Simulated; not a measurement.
TiBe₁₂: field gradients at two levels of theory

Cell: a computed structure from the Materials Project (it need not be an observed phase).

```cif
data_structure
_symmetry_space_group_name_H-M 'P 1'
_symmetry_Int_Tables_number 1
_cell_length_a 4.2288
_cell_length_b 4.2288
_cell_length_c 7.3291
_cell_angle_alpha 90.000
_cell_angle_beta 90.000
_cell_angle_gamma 120.000
_cell_volume 113.51
loop_
_atom_site_label
_atom_site_type_symbol
_atom_site_fract_x
_atom_site_fract_y
_atom_site_fract_z
_atom_site_occupancy
Ti1 Ti 0.00000 0.00000 0.00000 1
Be2 Be 0.66667 0.33333 0.00000 1
Be3 Be 0.33333 0.66667 0.00000 1
Be4 Be 0.66667 0.33333 0.50000 1
Be5 Be 0.33333 0.66667 0.50000 1
Be6 Be 0.00000 0.00000 0.34749 1
Be7 Be 0.00000 0.00000 0.65251 1
Be8 Be 0.00000 0.50000 0.24056 1
Be9 Be 0.50000 0.00000 0.24056 1
Be10 Be 0.50000 0.50000 0.24056 1
Be11 Be 0.00000 0.50000 0.75944 1
Be12 Be 0.50000 0.00000 0.75944 1
Be13 Be 0.50000 0.50000 0.75944 1
```

Atom numbers follow the list; atoms alike are taken as one site, whose name carries the number of the first.

First run. Level of theory: DFT, PBE, plane waves and PAW, scalar-relativistic, 420 eV cutoff, Γ-centred 8×8×4 k-points, Fermi–Dirac smearing 0.05 eV.

```csv
site,atom,V_zz (10²¹ V/m²),η
Ti,1,-0.22,0.00
Be2,2,-0.068,0.00
Be4,4,-0.24,0.00
Be6,6,-0.051,0.00
Be8,8,0.15,0.01
```

Second run. The same atoms and settings, except that the functional is LDA and the mesh is 9×9×5.

(1) What does the second run give?

Results:

(1) 

```csv
site,atom,V_zz,η,change of V_zz
Ti,1,-0.036,0.00,+0.18
Be2,2,-0.056,0.00,+0.01
Be4,4,-0.24,0.00,0.00
Be6,6,-0.063,0.00,-0.01
Be8,8,0.16,0.02,+0.01
```

The largest change of V_zz is on Ti, from -0.22 to -0.036.

For the second run: At this cell the LDA pressure is -6 GPa, so with LDA the cell would shrink if it were relaxed.

Timing: of two timed runs behind this (inputs of 13 atoms), the shorter took 4 s of wall time and the longer 4.3 s, on one thread of AMD EPYC 9R45 (Zen 5). Launch command: `dft run input.yaml --threads 1 --pin off --max-ram 2560MiB --backend cpu --events-out ev --progress --plain --runs-dir out`. The hosts were shared, and the program was a development build.
